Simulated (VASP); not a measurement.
# CuCl2 (I4/mmm) in VASP: notebook

One crystal, CuCl2, is run at these levels: r2SCAN, PBE; tasks: relaxation of cell and atoms, atomic charges, electron localisation function, single point.

Everything below comes from runs of VASP 6.6.1. Logs are shortened: lines on timing, memory, paths and dates and some standing lists are left out, and cuts for length are marked.

## Step 1: The structure

The structure is tetragonal, space group I4/mmm (No. 139). Conventional cell: a = 4.510 Å, b = 4.510 Å, c = 13.720 Å, α = 90.00°, β = 90.00°, γ = 90.00°. Cu (site symmetry 4/mmm) has 4 Cl at 2.25 Å as nearest neighbours. Around Cl (site symmetry mmm) lie 2 Cu at 2.25 Å.

Measurements of this composition are mostly on another form, of space group No. 12.

## Step 2: Relaxation of cell and atoms, r2SCAN

INCAR

```
PREC = Accurate ; ENCUT = 600
EDIFF = 1E-6 ; ISMEAR = 0
SIGMA = 0.05 ; LREAL = False
LASPH = True ; NELM = 100
ALGO = Normal ; ISIF = 3
LWAVE = False ; LCHARG = False
METAGGA = R2SCAN ; LMIXTAU = True
IBRION = 2 ; NSW = 60
EDIFFG = -0.005
```

KPOINTS

```
Automatic mesh
0
Gamma
  6 6 6
```

POSCAR

```
CuCl2
1.0
   -2.2548590000      2.2548590000      6.8599030000
    2.2548590000     -2.2548590000      6.8599030000
    2.2548590000      2.2548590000     -6.8599030000
Cu Cl
1 2
Direct
    0.0000000000      0.0000000000      0.0000000000
    0.0000000000      0.5000000000      0.5000000000
    0.5000000000      0.0000000000      0.5000000000
```

Potentials or basis: VASP PAW PBE potentials, release 64 (Cu, Cl).

Launch:

```console
$ cat potpaw_PBE.64/Cu/POTCAR potpaw_PBE.64/Cl/POTCAR > POTCAR
$ mpirun -np 1 vasp_std > vasp.out
```

OUTCAR:

```text
PREC = Accurate
   ENCUT = 600
   EDIFF = 1E-6
   ISMEAR = 0
   LREAL = False
   LASPH = True
   NELM = 100
   ISIF = 3
   METAGGA = R2SCAN
   IBRION = 2
   NSW = 60
   EDIFFG = -0.005

 ion  position               nearest neighbor table
   1  0.000  0.000  0.000-   2 2.25   3 2.25   2 2.25   3 2.25
   2  0.000  0.500  0.500-   1 2.25   1 2.25
   3  0.500  0.000  0.500-   1 2.25   1 2.25

  LATTYP: Found a body centered tetragonal cell.
 ALAT       =     4.5097180000
 C/A-ratio  =     3.0422758141

  Lattice vectors:

 A1 = (  -2.2548590000,   2.2548590000,   6.8599030000)
 A2 = (   2.2548590000,  -2.2548590000,   6.8599030000)
 A3 = (   2.2548590000,   2.2548590000,  -6.8599030000)

Analysis of symmetry for initial positions (statically):
=====================================================================
 Subroutine PRICEL returns:
 Original cell was already a primitive cell.

 Routine SETGRP: Setting up the symmetry group for a
 body centered tetragonal supercell.

 Subroutine GETGRP returns: Found 16 space group operations
 (whereof 16 operations were pure point group operations)
 out of a pool of 16 trial point group operations.

The static configuration has the point symmetry D_4h.

Analysis of symmetry for dynamics (positions and initial velocities):
=====================================================================
 Subroutine PRICEL returns:
 Original cell was already a primitive cell.

 Routine SETGRP: Setting up the symmetry group for a
 body centered tetragonal supercell.

 Subroutine GETGRP returns: Found 16 space group operations
 (whereof 16 operations were pure point group operations)
 out of a pool of 16 trial point group operations.

The dynamic configuration has the point symmetry D_4h.

 Subroutine INISYM returns: Found 16 space group operations
 (whereof 16 operations are pure point group operations),
 and found     1 'primitive' translations

----------------------------------------------------------------------------------------

                                     Primitive cell

  volume of cell :     139.5137

  direct lattice vectors                    reciprocal lattice vectors
    -2.254859000  2.254859000  6.859903000     0.000000000  0.221743355  0.072887328
     2.254859000 -2.254859000  6.859903000     0.221743355  0.000000000  0.072887328
     2.254859000  2.254859000 -6.859903000     0.221743355  0.221743355  0.000000000

  length of vectors
     7.564856072  7.564856072  7.564856072     0.233415248  0.233415248  0.313592460

  position of ions in fractional coordinates (direct lattice)
     0.000000000  0.000000000  0.000000000
     0.000000000  0.500000000  0.500000000
     0.500000000  0.000000000  0.500000000

  ion indices of the primitive-cell ions
   primitive index   ion index
                 1           1
                 2           2
                 3           3

----------------------------------------------------------------------------------------

 KPOINTS: Automatic mesh

Automatic generation of k-mesh.
 Grid dimensions read from file:
 generate k-points for:    6    6    6

 Generating k-lattice:

  Cartesian coordinates                     Fractional coordinates (reciprocal lattice)
     0.000000000  0.036957226  0.012147888     0.166666667  0.000000000 -0.000000000
     0.036957226  0.000000000  0.012147888     0.000000000  0.166666667 -0.000000000
     0.036957226  0.036957226  0.000000000     0.000000000  0.000000000  0.166666667

  Length of vectors
     0.038902541  0.038902541  0.052265410

  Shift w.r.t. Gamma in fractional coordinates (k-lattice)
     0.000000000  0.000000000  0.000000000

 Subroutine IBZKPT returns following result:
 ===========================================

 Found     30 irreducible k-points:

 Following reciprocal coordinates:
            Coordinates               Weight
  0.000000  0.000000  0.000000      1.000000
  0.166667  0.000000  0.000000      8.000000
  0.333333  0.000000  0.000000      8.000000
  0.500000  0.000000 -0.000000      4.000000
  0.166667  0.166667  0.000000      8.000000
  0.333333  0.166667  0.000000     16.000000
[... 16 lines left out ...]
 -0.333333 -0.333333  0.166667      8.000000
 -0.166667 -0.333333  0.166667      8.000000
 [... further k-points ...]
   k-points           NKPTS =     30   k-points in BZ     NKDIM =     30   number of bands    NBANDS=     16
   number of dos      NEDOS =    301   number of ions     NIONS =      3
   total plane-waves  NPLWV = 216000
   dimension x,y,z NGX =    60 NGY =   60 NGZ =   60
   dimension x,y,z NGXF=   120 NGYF=  120 NGZF=  120
   ions per type =               1   2
   NGX,Y,Z   is equivalent  to a cutoff of  13.19, 13.19, 13.19 a.u.
   NGXF,Y,Z  is equivalent  to a cutoff of  26.37, 26.37, 26.37 a.u.
 SYSTEM =  unknown system
   PREC   = accura    normal or accurate (medium, high low for compatibility)
   ISTART =      0    job   : 0-new  1-cont  2-samecut
   ICHARG =      2    charge: 1-file 2-atom 10-const
   ISPIN  =      1    spin polarized calculation?
   LNONCOLLINEAR =      F non collinear calculations
   LSORBIT =      F    spin-orbit coupling
   LASPH  =      T    aspherical Exc in radial PAW
   ENCUT  =  600.0 eV  44.10 Ry    6.64 a.u.  15.11 15.11 15.11*2*pi/ulx,y,z
   NELM   =    100;   NELMIN=  2; NELMDL= -5     # of ELM steps
   EDIFF  = 0.1E-05   stopping-criterion for ELM
   LREAL  =      F    real-space projection
   EDIFFG = -.5E-02   stopping-criterion for IOM
   NSW    =     60    number of steps for IOM
   IBRION =      2    ionic relax: 0-MD 1-quasi-New 2-CG
   NFREE  =      1    steps in history (QN), initial steepest desc. (CG)
   ISIF   =      3    stress and relaxation
   ISYM   =      2    0-nonsym 1-usesym 2-fastsym
   POTIM  = 0.5000    time-step for ionic-motion
   TEBEG  =    0.0;   TEEND  =   0.0 temperature during run
   PSTRESS=    0.0 pullay stress
   NELECT =      25.0000    total number of electrons
   NUPDOWN=      -1.0000    fix difference up-down
   EMIN   =  10.00;   EMAX   =-10.00  energy-range for DOS
   EFERMI =   0.00;   METHOD = LEGACY
   ISMEAR =     0;   SIGMA  =   0.05  broadening in eV -4-tet -1-fermi 0-gaus
   EFERMI_NEDOS =   21; number of points for ismear=-14 and -15
   IALGO  =     38    algorithm
   IMIX   =      4    mixing-type and parameters
     AMIX     =   0.40;   BMIX     =  1.00
     AMIX_MAG =   1.60;   BMIX_MAG =  1.00
  volume/ion in A,a.u.               =      46.50       313.83
  Fermi-wavevector in a.u.,A,eV,Ry     =   0.922959  1.744140 11.590177  0.851854
  Thomas-Fermi vector in A             =   2.048543
   LORBIT       =      0    0 simple, 1 ext, 2 COOP (PROOUT), +10 PAW based schemes
   METAGGA = R2SCAN    functional components
   LHFCALC =     F    Hartree Fock is set to
   AEXX    =    0.0000 exact exchange contribution
   IVDW    =     0    specifies the selected vdW correction
   LEPSILON=     F    determine dielectric tensor
   LRPA    =     F    only Hartree local field effects (RPA)
 conjugate gradient relaxation of ions
 non-spin polarized calculation
 Gauss-broadening in eV      SIGMA  =   0.05
  energy-cutoff  :      600.00
  volume of cell :      139.51
 maximum number of plane-waves:      4676
   NGX = 31   NGY = 31   NGZ = 31

--------------------------------------- Ionic step        1  -------------------------------------------

 number of electron      25.0000001 magnetization

 Free energy of the ion-electron system (eV)
  ---------------------------------------------------
  ext. energy  EPLUGINS =         0.00000000
  ---------------------------------------------------
  free energy    TOTEN  =       -24.15957874 eV

  energy without entropy =      -24.15100286  energy(sigma->0) =      -24.15529080

------------------------ aborting loop because EDIFF is reached ----------------------------------------

  FORCE on cell =-STRESS in cart. coord.  units (eV):
  Direction    XX          YY          ZZ          XY          YZ          ZX
  --------------------------------------------------------------------------------------
  -------------------------------------------------------------------------------------
  Total       -0.3012776     -0.3012776     -0.0149745      0.0000000      0.0000000      0.0000000
  in kB       -3.4598766     -3.4598766     -0.1719678      0.0000000      0.0000000      0.0000000
  external PRESSURE =      -2.3639070 kB  Pullay stress =       0.0000000 kB
[... 207 lines left out ...]
  energy  without entropy=      -24.1520696548  energy(sigma->0) =      -24.15635678

--------------------------------------- Ionic step        7  -------------------------------------------

 number of electron      25.0000000 magnetization

 Free energy of the ion-electron system (eV)
  ---------------------------------------------------
  ext. energy  EPLUGINS =         0.00000000
  ---------------------------------------------------
  free energy    TOTEN  =       -24.16065377 eV

  energy without entropy =      -24.15207946  energy(sigma->0) =      -24.15636661

 E-fermi :  -3.1356     XC(G=0):  -5.2983

 val. band max:       -3.2869939069   @ k =   0.5000   0.3333  -0.0000
 cond. band min:      -3.1212105544   @ k =  -0.3333   0.1667  -0.0000
 fundamental gap:      0.1657833525
 Fermi energy:        -3.1356348404

 k-point     1 :       0.0000    0.0000    0.0000
  band No.  band energies     occupation
      1     -18.5850      2.00000
      2     -17.3970      2.00000
      3      -7.2323      2.00000
      4      -7.2323      2.00000
      5      -5.7573      2.00000
      6      -5.6067      2.00000
[... 8 lines left out ...]
     15       3.1191      0.00000
     16       5.2996      0.00000
[... 420 lines left out ...]
  band No.  band energies     occupation
      1     -18.4977      2.00000
      2     -17.4606      2.00000
      3      -7.6287      2.00000
      4      -7.1562      2.00000
      5      -5.8387      2.00000
      6      -5.7424      2.00000
[... 8 lines left out ...]
     15       3.4430      0.00000
     16       4.9686      0.00000

 [... further k-points ...]

------------------------ aborting loop because EDIFF is reached ----------------------------------------

  FORCE on cell =-STRESS in cart. coord.  units (eV):
  Direction    XX          YY          ZZ          XY          YZ          ZX
  --------------------------------------------------------------------------------------
  -------------------------------------------------------------------------------------
  Total        0.0014693      0.0014693     -0.0145529      0.0000000      0.0000000      0.0000000
  in kB        0.0169952      0.0169952     -0.1683276      0.0000000      0.0000000      0.0000000
  external PRESSURE =      -0.0447790 kB  Pullay stress =       0.0000000 kB
[... 18 lines left out ...]
  FREE ENERGIE OF THE ION-ELECTRON SYSTEM (eV)
  ---------------------------------------------------
  free  energy   TOTEN  =       -24.1606537653 eV

  energy  without entropy=      -24.1520794637  energy(sigma->0) =      -24.15636661

 reached required accuracy - stopping structural energy minimisation
```

Wall time 34 min (1 thread of Intel Xeon 6975P-C (Granite Rapids), shared host); peak memory 0.62 GiB.

Results:

| Item | Value |
| --- | --- |
| Free energy | -24.1607 eV |
| Relaxed volume | 46.17 Å³/atom |
| Relaxed cell | a = 7.557 Å, b = 7.557 Å, c = 7.557 Å, α = 145.40°, β = 145.40°, γ = 49.74° |
| Space group after relaxing (to 0.05 Å) | I4/mmm (No. 139) |
| Energy gained by relaxing | 0.4 meV/atom |
| Ionic steps | 7 |
| Pressure after relaxing | 0.0 GPa |
| Band gap on the k mesh | none (metal or under the smearing width) |

Step by step:
| step | energy change (eV) | largest force (eV/Å) | pressure (GPa) | volume (Å³) |
| --- | --- | --- | --- | --- |
| 1 | 0.0000 | 0.0000 | -0.24 | 139.51 |
| 2 | -0.0009 | 0.0000 | 0.11 | 138.13 |
| 3 | -0.0011 | 0.0000 | -0.01 | 138.53 |
| 4 | -0.0011 | 0.0000 | 0.00 | 138.55 |
| 5 | -0.0008 | 0.0000 | -0.12 | 139.03 |
| 6 | -0.0011 | 0.0000 | -0.02 | 138.57 |
| 7 | -0.0011 | 0.0000 | 0.00 | 138.52 |

Final structure:
```xyz
3
Lattice="-2.2474 2.2474 6.8563 2.2474 -2.2474 6.8563 2.2474 2.2474 -6.8563" Properties=species:S:1:pos:R:3 pbc="T T T"
Cu    0.0000    0.0000    0.0000
Cl    2.2474    0.0000    0.0000
Cl    2.2474    0.0000    6.8563
```

Caveat: the PAW data sets were made with another functional, which shifts forces and pressure a little; an odd number of electrons without spin polarisation forces a metal; a magnetic or distorted state may lie lower; the run has no spin polarisation; semilocal functionals often make such compounds metallic where correlation or magnetic order opens a gap, which also shifts bond lengths. With open d or f shells a metallic result of r2SCAN can be an artefact of self-interaction; +U or a hybrid may open a gap.

## Step 3: Atomic charges, PBE

INCAR

```
PREC = Accurate
ENCUT = 520
EDIFF = 1E-6
ISMEAR = 0
SIGMA = 0.02
LREAL = F
LASPH = T
NELM = 100
ALGO = Normal
ISIF = 2
LWAVE = F
LCHARG = F
GGA = PE
LORBIT = 11
```

KPOINTS

```
Automatic mesh
0
Gamma
  8 8 8
```

POSCAR is that of step 2.

Potentials or basis: VASP PAW PBE potentials, release 64 (Cu, Cl).

Launch:

```console
$ cat potpaw_PBE.64/Cu/POTCAR potpaw_PBE.64/Cl/POTCAR > POTCAR
$ mpirun -np 1 vasp_std > vasp.out
```

OUTCAR:

```text
PREC = Accurate
   ENCUT = 520
   EDIFF = 1E-6
   ISMEAR = 0
   LREAL = F
   LASPH = T
   NELM = 100
   ISIF = 2
   GGA = PE
   LORBIT = 11

 ion  position               nearest neighbor table
   1  0.000  0.000  0.000-   2 2.25   3 2.25   2 2.25   3 2.25
   2  0.000  0.500  0.500-   1 2.25   1 2.25
   3  0.500  0.000  0.500-   1 2.25   1 2.25

  LATTYP: Found a body centered tetragonal cell.
 ALAT       =     4.5097180000
 C/A-ratio  =     3.0422758141

  Lattice vectors:

 A1 = (  -2.2548590000,   2.2548590000,   6.8599030000)
 A2 = (   2.2548590000,  -2.2548590000,   6.8599030000)
 A3 = (   2.2548590000,   2.2548590000,  -6.8599030000)

Analysis of symmetry for initial positions (statically):
=====================================================================
 Subroutine PRICEL returns:
 Original cell was already a primitive cell.

 Routine SETGRP: Setting up the symmetry group for a
 body centered tetragonal supercell.

 Subroutine GETGRP returns: Found 16 space group operations
 (whereof 16 operations were pure point group operations)
 out of a pool of 16 trial point group operations.

The static configuration has the point symmetry D_4h.

Analysis of symmetry for dynamics (positions and initial velocities):
=====================================================================
 Subroutine PRICEL returns:
 Original cell was already a primitive cell.

 Routine SETGRP: Setting up the symmetry group for a
 body centered tetragonal supercell.

 Subroutine GETGRP returns: Found 16 space group operations
 (whereof 16 operations were pure point group operations)
 out of a pool of 16 trial point group operations.

The dynamic configuration has the point symmetry D_4h.

 Subroutine INISYM returns: Found 16 space group operations
[... 124 lines left out ...]
   GGA     = PE    functional components
   LHFCALC =     F    Hartree Fock is set to
   AEXX    =    0.0000 exact exchange contribution
   IVDW    =     0    specifies the selected vdW correction
   LEPSILON=     F    determine dielectric tensor
   LRPA    =     F    only Hartree local field effects (RPA)
 non-spin polarized calculation
 Gauss-broadening in eV      SIGMA  =   0.02
  energy-cutoff  :      520.00
  volume of cell :      139.51
 maximum number of plane-waves:      3797
   NGX = 29   NGY = 29   NGZ = 29

 number of electron      25.0000002 magnetization

 Free energy of the ion-electron system (eV)
  ---------------------------------------------------
  ext. energy  EPLUGINS =         0.00000000
  ---------------------------------------------------
  free energy    TOTEN  =        -8.34888795 eV

  energy without entropy =       -8.34764082  energy(sigma->0) =       -8.34826439

 E-fermi :  -3.1301     XC(G=0):  -5.2970

 val. band max:       -3.1405197510   @ k =  -0.3750   0.3750   0.2500
 cond. band min:      -2.9997024913   @ k =   0.5000   0.3750   0.0000
 fundamental gap:      0.1408172597
 Fermi energy:        -3.1301397410

 k-point     1 :       0.0000    0.0000    0.0000
  band No.  band energies     occupation
      1     -17.6805      2.00000
      2     -16.5484      2.00000
      3      -6.8405      2.00000
      4      -6.8405      2.00000
      5      -5.3920      2.00000
      6      -5.0143      2.00000
[... 433 lines left out ...]
      3      -8.4532      2.00000
      4      -7.1015      2.00000
      5      -6.4889      2.00000
      6      -5.5502      2.00000
[... 8 lines left out ...]
     15       3.8990      0.00000
     16       5.1403      0.00000

 [... further k-points ...]

------------------------ aborting loop because EDIFF is reached ----------------------------------------

  FORCE on cell =-STRESS in cart. coord.  units (eV):
  Direction    XX          YY          ZZ          XY          YZ          ZX
  --------------------------------------------------------------------------------------
  -------------------------------------------------------------------------------------
  Total        0.3321621      0.3321621     -0.0942258      0.0000000     -0.0000000      0.0000000
  in kB        3.8145552      3.8145552     -1.0820911      0.0000000     -0.0000000      0.0000000
  external PRESSURE =       2.1823397 kB  Pullay stress =       0.0000000 kB

 VOLUME and BASIS-vectors are now :
 -----------------------------------------------------------------------------
  energy-cutoff  :      520.00
  volume of cell :      139.51
      direct lattice vectors                 reciprocal lattice vectors
    -2.254859000  2.254859000  6.859903000     0.000000000  0.221743355  0.072887328
     2.254859000 -2.254859000  6.859903000     0.221743355  0.000000000  0.072887328
     2.254859000  2.254859000 -6.859903000     0.221743355  0.221743355  0.000000000

 POSITION                                       TOTAL-FORCE (eV/Angst)
 -----------------------------------------------------------------------------------
      0.00000      0.00000      0.00000         0.000000     -0.000000      0.000000
      2.25486      0.00000      0.00000        -0.000000     -0.000000      0.000000
      0.00000      2.25486      0.00000         0.000000      0.000000     -0.000000
 -----------------------------------------------------------------------------------
    total drift:                               -0.000000      0.000000      0.000000

  FREE ENERGIE OF THE ION-ELECTRON SYSTEM (eV)
  ---------------------------------------------------
  free  energy   TOTEN  =        -8.3488879545 eV

  energy  without entropy=       -8.3476408181  energy(sigma->0) =       -8.34826439

 total charge

# of ion       s       p       d       tot
------------------------------------------
    1        0.337   0.295   9.196   9.828
    2        1.601   3.487   0.000   5.088
    3        1.601   3.487   0.000   5.088
--------------------------------------------------
tot          3.539   7.268   9.196  20.003
```

Wall time 4.8 min (1 thread of Intel Xeon Platinum 8259CL at 2.50GHz (Skylake/Cascade Lake), shared host); peak memory 0.5 GiB.

What came out:

* Free energy: -8.3489 eV
* Pressure: 0.2 GPa
* Band gap on the k mesh: none (metal or under the smearing width)
* Valence electrons inside the program's atomic spheres: Cu 9.83; Cl 5.09

Stress tensor (GPa, compression positive):
```
 0.38  0.00  0.00
 0.00  0.38  0.00
 0.00  0.00 -0.11
```

Levels at points of the mesh, in eV from the Fermi level:
```tsv
k point	band 10	band 11	band 12	band 13	band 14	band 15	band 16
(0.00, 0.00, 0.00)	-1.23	-0.92	-0.60	-0.60	3.30	5.83	8.00
(0.50, 0.00, 0.00)	-1.28	-0.47	-0.36	-0.27	6.54	6.62	8.10
(0.50, 0.50, 0.00)	-0.25	-0.24	0.28	2.03	5.44	8.33	8.47
(0.50, 0.50, 0.50)	-1.22	-0.92	-0.60	-0.60	3.38	6.13	7.40
```

Caveat: an odd number of electrons without spin polarisation forces a metal; a magnetic or distorted state may lie lower; the run has no spin polarisation; semilocal functionals often make such compounds metallic where correlation or magnetic order opens a gap, which also shifts bond lengths. With open d or f shells a metallic result of PBE can be an artefact of self-interaction; +U or a hybrid may open a gap.

(Continued in part 2 of 2.)
